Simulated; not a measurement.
**Could HfOs exist in this structure?**

Plane-wave DFT with scalar-relativistic PAW potentials. The crystal relaxes under PBE to Pm-3m with a = 3.261 Å, 17.33 Å³/atom. No spin polarisation.

```cif
data_structure
_symmetry_space_group_name_H-M 'Pm-3m'
_symmetry_Int_Tables_number 221
_cell_length_a 3.2606
_cell_length_b 3.2606
_cell_length_c 3.2606
_cell_angle_alpha 90.000
_cell_angle_beta 90.000
_cell_angle_gamma 90.000
_cell_volume 34.67
loop_
_atom_site_label
_atom_site_type_symbol
_atom_site_symmetry_multiplicity
_atom_site_Wyckoff_symbol
_atom_site_fract_x
_atom_site_fract_y
_atom_site_fract_z
_atom_site_occupancy
Hf1 Hf 1 a 0.00000 0.00000 0.00000 1
Os1 Os 1 b 0.50000 0.50000 0.50000 1
```

Test it against the elements, against displacements at the zone centre and against strain.

- Energy over the elements: -0.660 eV/atom (PBE, standard states in the same functional, gases uncorrected)
- Optical modes at Γ: all 3 real, at 157 cm⁻¹ (PBEsol, no gap at this level, so no LO-TO term)
- Least eigenvalue of the elastic tensor: 114 GPa (PBEsol, smearing 0.15 eV on a cell relaxed with it; where the run has no gap this value hangs on mesh and smearing)

It passes all three tests. So it is a local minimum against everything tried and bound against the elements. Modes at other wave vectors, other structures and decomposition into other compounds weren't tested here. The modes and the tensor belong to cells relaxed at their own level (16.76 Å³/atom for the tensor), not to the cell shown; modes and shear constants soften as a cell grows, so the larger cell shown may fail a test that the smaller one passes.

Spin-orbit coupling is left out, which matters for the bands of heavy elements.

Time and hardware: 7 timed runs behind this took 3.2 s to 2.7 min of wall time each (median 17 s), on 1 to 4 threads of Arm Neoverse V1 or Intel Xeon at 2.5 GHz (Skylake/Cascade Lake), where recorded. For example: PBEsol phonon run, 78 s on one thread; PBE cell relaxation (2 atoms), 91 s on one thread; PBEsol elastic-constant run (2 atoms), 2.7 min on one thread. Each time covers all that its run computed. Some hosts were shared with other jobs. The program was a development build.
